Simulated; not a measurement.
# CaSe under changes of volume

One of the cells (25.829 Å³/atom); the others are scaled copies at fixed shape and fractional positions:

```xyz
2
Lattice="0.0000 2.9560 2.9560 2.9560 0.0000 2.9560 2.9560 2.9560 0.0000" Properties=species:S:1:pos:R:3 pbc="T T T"
Se    2.9560    2.9560    2.9560
Ca    0.0000    0.0000    0.0000
```

```yaml
Program: an electronic-structure code
Functional: r2SCAN
Potentials_or_basis: all-electron LAPW, scalar-relativistic
Cutoff: 171 eV (chosen from the basis error)
Basis_error_allowed: 0.001 eV/atom
k_mesh: 8 × 8 × 8
Occupations: fermi-dirac, width 0.05 eV
Spin: no spin polarisation
```

```csv
volume (Å³/atom),energy over the lowest point (meV/atom),pressure (GPa),gap on the mesh (eV)
24.280,23.60,4.4,2.33
24.796,?,?,?
25.313,3.99,1.8,2.44
25.829,0.24,0.6,2.49
26.346,0.00,-0.4,2.54
26.863,2.94,-1.4,2.58
27.379,8.74,-2.2,2.62
```

Q: What does the run at 24.796 Å³/atom give?

A: Energy over the lowest point 11.64 meV/atom; pressure 3.0 GPa; gap on the mesh 2.39 eV.

Worked out: A Birch-Murnaghan fit of order 3 (a polynomial in V^(-2/3)) to the other rows has its minimum at 26.12 Å³/atom with B0 = V·E''(V) = 52 GPa and B' = 4.2. It gives 11.65 meV/atom at 24.796 Å³/atom, against the run's 11.64, and -dE/dV = 3.0 GPa, against 3.0. A straight line through the other rows of the gap, of slope 2.42 eV per unit of ln V, gives 2.39 eV, against the run's 2.39.

Energies are extrapolated to zero smearing.

A mesh can miss the band edges. Spin-orbit coupling on Se is left out.

Timing: 7 timed runs behind this (r2SCAN single point; inputs of 2 atoms) took 7.6 to 8.4 s of wall time each (median 8.3 s), on one thread of Arm Neoverse V1. Launch command: `dft run input.yaml --threads 1 --pin off --max-ram 3072MiB --backend cpu --events-out ev --progress --plain --runs-dir out`. The hosts were shared, so the times are rough. The program was a development build.
